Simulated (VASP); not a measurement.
# CsH (Pm-3m) in VASP: a series of runs

One crystal, CsH, is run at these levels: PBE; tasks: single point.

Program: VASP 6.6.1. These are calculated values, not measurements. Logs are shortened: lines on timing, memory, paths and dates and some standing lists are left out, and cuts for length are marked.

## Step 1: The structure

It takes space group Pm-3m (No. 221, cubic). The conventional cell has a = 3.818 Å, b = 3.818 Å, c = 3.818 Å, α = 90.00°, β = 90.00°, γ = 90.00°. Cs (site symmetry m-3m) is surrounded by 8 H at 3.31 Å. H (site symmetry m-3m) has 8 Cs at 3.31 Å as nearest neighbours.

The cell comes from a database or a generator and needn't be the stable form of this composition.

## Step 2: Single point, PBE

File INCAR:

```
PREC = Accurate
ENCUT = 450
EDIFF = 1E-6
ISMEAR = -1
SIGMA = 0.4
LREAL = False
LASPH = True
NELM = 100
ALGO = Normal
ISIF = 2
LWAVE = False
LCHARG = False
GGA = PE
ADDGRID = False
```

File KPOINTS:

```
regular mesh
0
Gamma
  15 15 15
```

File POSCAR:

```
CsH
1.0
    3.8184085400      0.0000000000      0.0000000000
    0.0000000000      3.8184085400      0.0000000000
    0.0000000000      0.0000000000      3.8184085400
Cs H
1 1
Direct
    0.0000000000      0.0000000000      0.0000000000
    0.5000000000      0.5000000000      0.5000000000
```

Potentials or basis: VASP PAW PBE potentials, release 64 (Cs_sv, H).

Command:

```sh
$ cat potpaw_PBE.64/Cs_sv/POTCAR potpaw_PBE.64/H/POTCAR > POTCAR
$ mpirun -np 1 vasp_std > vasp.out
```

OUTCAR:

```text
PREC = Accurate
   ENCUT = 450
   EDIFF = 1E-6
   ISMEAR = -1
   LREAL = False
   LASPH = True
   NELM = 100
   ISIF = 2
   GGA = PE

 Found    120 irreducible k-points:

 Following reciprocal coordinates:
            Coordinates               Weight
  0.000000  0.000000  0.000000      1.000000
  0.066667  0.000000  0.000000      6.000000
  0.133333  0.000000  0.000000      6.000000
  0.200000  0.000000  0.000000      6.000000
  0.266667  0.000000  0.000000      6.000000
  0.333333  0.000000  0.000000      6.000000
   k-points           NKPTS =    120   k-points in BZ     NKDIM =    120   number of bands    NBANDS=      9
   number of dos      NEDOS =    301   number of ions     NIONS =      2
   total plane-waves  NPLWV =  21952
   dimension x,y,z NGX =    28 NGY =   28 NGZ =   28
   dimension x,y,z NGXF=    56 NGYF=   56 NGZF=   56
   ions per type =               1   1
   NGX,Y,Z   is equivalent  to a cutoff of  12.19, 12.19, 12.19 a.u.
   NGXF,Y,Z  is equivalent  to a cutoff of  24.38, 24.38, 24.38 a.u.
 SYSTEM =  unknown system
   PREC   = accura    normal or accurate (medium, high low for compatibility)
   ISTART =      0    job   : 0-new  1-cont  2-samecut
   ICHARG =      2    charge: 1-file 2-atom 10-const
   ISPIN  =      1    spin polarized calculation?
   LNONCOLLINEAR =      F non collinear calculations
   LSORBIT =      F    spin-orbit coupling
   LASPH  =      T    aspherical Exc in radial PAW
   ENCUT  =  450.0 eV  33.07 Ry    5.75 a.u.   6.60  6.60  6.60*2*pi/ulx,y,z
   NELM   =    100;   NELMIN=  2; NELMDL= -5     # of ELM steps
   EDIFF  = 0.1E-05   stopping-criterion for ELM
   LREAL  =      F    real-space projection
   EDIFFG = 0.1E-04   stopping-criterion for IOM
   NSW    =      0    number of steps for IOM
   IBRION =     -1    ionic relax: 0-MD 1-quasi-New 2-CG
   NFREE  =      0    steps in history (QN), initial steepest desc. (CG)
   ISIF   =      2    stress and relaxation
   ISYM   =      2    0-nonsym 1-usesym 2-fastsym
   POTIM  = 0.5000    time-step for ionic-motion
   TEBEG  =    0.0;   TEEND  =   0.0 temperature during run
   PSTRESS=    0.0 pullay stress
   NELECT =      10.0000    total number of electrons
   NUPDOWN=      -1.0000    fix difference up-down
   EMIN   =  10.00;   EMAX   =-10.00  energy-range for DOS
   EFERMI =   0.00;   METHOD = LEGACY
   ISMEAR =    -1;   SIGMA  =   0.40  broadening in eV -4-tet -1-fermi 0-gaus
   EFERMI_NEDOS =   21; number of points for ismear=-14 and -15
   IALGO  =     38    algorithm
   IMIX   =      4    mixing-type and parameters
     AMIX     =   0.40;   BMIX     =  1.00
     AMIX_MAG =   1.60;   BMIX_MAG =  1.00
  volume/ion in A,a.u.               =      27.84       187.85
  Fermi-wavevector in a.u.,A,eV,Ry     =   0.923689  1.745519 11.608509  0.853201
  Thomas-Fermi vector in A             =   2.049353
   LORBIT       =      0    0 simple, 1 ext, 2 COOP (PROOUT), +10 PAW based schemes
   GGA     = PE    functional components
   LHFCALC =     F    Hartree Fock is set to
   AEXX    =    0.0000 exact exchange contribution
   IVDW    =     0    specifies the selected vdW correction
   LEPSILON=     F    determine dielectric tensor
   LRPA    =     F    only Hartree local field effects (RPA)
 non-spin polarized calculation
  energy-cutoff  :      450.00
  volume of cell :       55.67
 maximum number of plane-waves:      1227
 NGX is ok and might be reduce to    28
   NGX = 13   NGY = 13   NGZ = 13

 number of electron      10.0000000 magnetization

 Free energy of the ion-electron system (eV)
  ---------------------------------------------------
  ext. energy  EPLUGINS =         0.00000000
  ---------------------------------------------------
  free energy    TOTEN  =        -4.45264349 eV

  energy without entropy =       -4.40341504  energy(sigma->0) =       -4.42802926

 E-fermi :   2.0674     XC(G=0):  -7.9444

 val. band max:        0.6186583621   @ k =   0.4667   0.4667   0.4667
 cond. band min:       3.3752715496   @ k =   0.4667   0.0000   0.0000
 fundamental gap:      2.7566131875
 Fermi energy:         2.0674382483

 k-point     1 :       0.0000    0.0000    0.0000
  band No.  band energies     occupation
      1     -21.1247      2.00000
      2      -7.2044      2.00000
      3      -7.2044      2.00000
      4      -7.2044      2.00000
      5      -1.2867      1.99954
      6       4.0533      0.01386
      7       4.0533      0.01386
      8       7.8352      0.00000
      9      10.0955      0.00000

 k-point     2 :       0.0667    0.0000    0.0000
  band No.  band energies     occupation
      1     -21.1182      2.00000
      2      -7.2855      2.00000
      3      -7.1980      2.00000
      4      -7.1980      2.00000
      5      -1.2158      1.99946
      6       4.0803      0.01296
      7       4.1530      0.01082
      8       7.6931      0.00000
      9       9.6522      0.00000

 k-point     3 :       0.1333    0.0000    0.0000
  band No.  band energies     occupation
      1     -21.0998      2.00000
      2      -7.5036      2.00000
      3      -7.1796      2.00000
      4      -7.1796      2.00000
      5      -1.0214      1.99911
      6       4.1591      0.01066
      7       4.3917      0.00597
      8       7.4167      0.00000
      9       8.9535      0.00000

 k-point     4 :       0.2000    0.0000    0.0000
  band No.  band energies     occupation
      1     -21.0723      2.00000
      2      -7.8001      2.00000
      3      -7.1524      2.00000
      4      -7.1524      2.00000
      5      -0.7430      1.99822
      6       4.2824      0.00784
      7       4.5570      0.00395
      8       7.3553      0.00000
      9       8.2892      0.00000

 k-point     5 :       0.2667    0.0000    0.0000
  band No.  band energies     occupation
      1     -21.0403      2.00000
      2      -8.1117      2.00000
      3      -7.1207      2.00000
      4      -7.1207      2.00000
      5      -0.4194      1.99602
      6       4.4092      0.00572
      7       4.4366      0.00534
      8       7.7192      0.00000
      9       7.7193      0.00000

 k-point     6 :       0.3333    0.0000    0.0000
  band No.  band energies     occupation
      1     -21.0093      2.00000
      2      -8.3872      2.00000
      3      -7.0899      2.00000
      4      -7.0899      2.00000
      5      -0.0853      1.99084
      6       4.0289      0.01473
      7       4.5998      0.00355
      8       7.2715      0.00000
      9       7.2715      0.00000

 [... further k-points ...]

------------------------ aborting loop because EDIFF is reached ----------------------------------------

  FORCE on cell =-STRESS in cart. coord.  units (eV):
  Direction    XX          YY          ZZ          XY          YZ          ZX
  --------------------------------------------------------------------------------------
  -------------------------------------------------------------------------------------
  Total        0.1401203      0.1401203      0.1401203      0.0000000      0.0000000      0.0000000
  in kB        4.0324078      4.0324078      4.0324078      0.0000000      0.0000000      0.0000000
  external PRESSURE =       4.0324078 kB  Pullay stress =       0.0000000 kB

 VOLUME and BASIS-vectors are now :
 -----------------------------------------------------------------------------
  energy-cutoff  :      450.00
  volume of cell :       55.67
      direct lattice vectors                 reciprocal lattice vectors
     3.818408540  0.000000000  0.000000000     0.261889211  0.000000000  0.000000000
     0.000000000  3.818408540  0.000000000     0.000000000  0.261889211  0.000000000
     0.000000000  0.000000000  3.818408540     0.000000000  0.000000000  0.261889211

 POSITION                                       TOTAL-FORCE (eV/Angst)
 -----------------------------------------------------------------------------------
      0.00000      0.00000      0.00000         0.000000      0.000000      0.000000
      1.90920      1.90920      1.90920         0.000000      0.000000      0.000000
 -----------------------------------------------------------------------------------
    total drift:                                0.000000      0.000000      0.000000

  FREE ENERGIE OF THE ION-ELECTRON SYSTEM (eV)
  ---------------------------------------------------
  free  energy   TOTEN  =        -4.4526434911 eV

  energy  without entropy=       -4.4034150363  energy(sigma->0) =       -4.42802926
```

OSZICAR:

```text
N       E                     dE             d eps       ncg     rms          rms(c)
DAV:   1     0.438401902038E+02    0.43840E+02   -0.40219E+03  2160   0.833E+02
DAV:   2    -0.242162555405E+01   -0.46262E+02   -0.44428E+02  2757   0.131E+02
DAV:   3    -0.518739980649E+01   -0.27658E+01   -0.27641E+01  2490   0.376E+01
DAV:   4    -0.520437907304E+01   -0.16979E-01   -0.16978E-01  3333   0.334E+00
DAV:   5    -0.520440480428E+01   -0.25731E-04   -0.25729E-04  2757   0.932E-02    0.350E+00
DAV:   6    -0.457390259746E+01    0.63050E+00   -0.85353E-01  2368   0.377E+00    0.142E+00
DAV:   7    -0.444342740869E+01    0.13048E+00   -0.77004E-01  2511   0.340E+00    0.571E-01
DAV:   8    -0.445665668795E+01   -0.13229E-01   -0.51394E-02  2323   0.107E+00    0.251E-01
DAV:   9    -0.445256782405E+01    0.40889E-02   -0.13658E-02  2696   0.499E-01    0.414E-02
DAV:  10    -0.445264092396E+01   -0.73100E-04   -0.10580E-03  2476   0.149E-01    0.114E-02
DAV:  11    -0.445264298207E+01   -0.20581E-05   -0.14434E-05  3065   0.261E-02    0.407E-03
DAV:  12    -0.445264349115E+01   -0.50908E-06   -0.15293E-06  2621   0.108E-02
   1 F= -.44526435E+01 E0= -.44280293E+01  d E =-.492285E-01
```

stdout:

```text
POSCAR found type information on POSCAR CsH
 POSCAR found :  2 types and       2 ions
 scaLAPACK will be used
 LDA part: xc-table for (Slater+PW92), standard interpolation
 POSCAR, INCAR and KPOINTS ok, starting setup
 FFT: planning ... GRIDC
 FFT: planning ... GRID_SOFT
 FFT: planning ... GRID
 WAVECAR not read
 entering main loop
```

It took 28 s on 1 thread of Intel Xeon Platinum 8259CL at 2.50GHz (Skylake/Cascade Lake), shared host; peak memory 0.19 GiB.

These settings aren't checked as converged: the numbers below hold their error.

Results:

```
Free energy            : -4.4526 eV
Pressure               : 0.4 GPa
Band gap on the k mesh : 2.76 eV, indirect (least direct gap 2.85 eV)
```

Caveat: spin-orbit coupling is left out, which moves the levels of the heavy elements; an odd mesh through Γ misses points on the zone boundary, where band edges often lie.

## Step 3: Single point, PBE

Edit INCAR of step 2 so:

```diff
@@ -4,3 +4,3 @@
 ISMEAR = -1
-SIGMA = 0.4
+SIGMA = 0.2
 LREAL = False
```

KPOINTS is that of step 2.

POSCAR is that of step 2.

Potentials or basis: VASP PAW PBE potentials, release 64 (Cs_sv, H).

Command:

```sh
$ cat potpaw_PBE.64/Cs_sv/POTCAR potpaw_PBE.64/H/POTCAR > POTCAR
$ mpirun -np 1 vasp_std > vasp.out
```

Wall time 29 s (1 thread of Intel Xeon Platinum 8259CL at 2.50GHz (Skylake/Cascade Lake), shared host); peak memory 0.19 GiB.

These settings aren't checked as converged: the numbers below hold their error.

What came out:

```yaml
Free_energy: -4.4446 eV
Pressure: 0.4 GPa
Band_gap_on_the_k_mesh: 2.74 eV, indirect (least direct gap 2.83 eV)
```

Caveat: spin-orbit coupling is left out, which moves the levels of the heavy elements; an odd mesh through Γ misses points on the zone boundary, where band edges often lie.

## Step 4: Single point, PBE

Edit INCAR of step 3 so:

```diff
@@ -4,3 +4,3 @@
 ISMEAR = -1
-SIGMA = 0.2
+SIGMA = 0.05
 LREAL = False
```

KPOINTS is that of step 3.

POSCAR is that of step 3.

Command:

```sh
$ cat potpaw_PBE.64/Cs_sv/POTCAR potpaw_PBE.64/H/POTCAR > POTCAR
$ mpirun -np 1 vasp_std > vasp.out
```

Wall time 28 s (1 thread of Intel Xeon Platinum 8259CL at 2.50GHz (Skylake/Cascade Lake), shared host); peak memory 0.19 GiB.

The run converged, but some of its settings lie outside the range that counts as converged, so its numbers aren't taken as properties of the crystal.

What came out:

```
Free energy            : -4.4445 eV
Pressure               : 0.4 GPa
Band gap on the k mesh : 2.74 eV, indirect (least direct gap 2.83 eV)
```

Caveat: spin-orbit coupling is left out, which moves the levels of the heavy elements; an odd mesh through Γ misses points on the zone boundary, where band edges often lie.

## Step 5: Single point, PBE

Edit INCAR of step 4 so:

```diff
@@ -4,3 +4,3 @@
 ISMEAR = -1
-SIGMA = 0.05
+SIGMA = 0.02
 LREAL = False
```

KPOINTS is that of step 4.

POSCAR is that of step 4.

Command:

```sh
$ cat potpaw_PBE.64/Cs_sv/POTCAR potpaw_PBE.64/H/POTCAR > POTCAR
$ mpirun -np 1 vasp_std > vasp.out
```

It took 29 s on 1 thread of Intel Xeon Platinum 8259CL at 2.50GHz (Skylake/Cascade Lake), shared host; peak memory 0.19 GiB.

These settings aren't checked as converged: the numbers below hold their error.

Results:

```
Free energy            : -4.4445 eV
Pressure               : 0.4 GPa
Band gap on the k mesh : 2.74 eV, indirect (least direct gap 2.83 eV)
```

Caveat: spin-orbit coupling is left out, which moves the levels of the heavy elements; an odd mesh through Γ misses points on the zone boundary, where band edges often lie.

## Step 6: For comparison

An earlier run on the cell as given: functional PBE; potentials or basis VASP PAW PBE potentials, release 64 (Cs_sv, H); cutoff 520 eV; k mesh 7 × 7 × 7; occupations fermi-dirac, width 0.05 eV; no spin polarisation.

* Pressure: 0.4 GPa
* Band gap on the k mesh: 3.05 eV, indirect (least direct gap 3.17 eV)
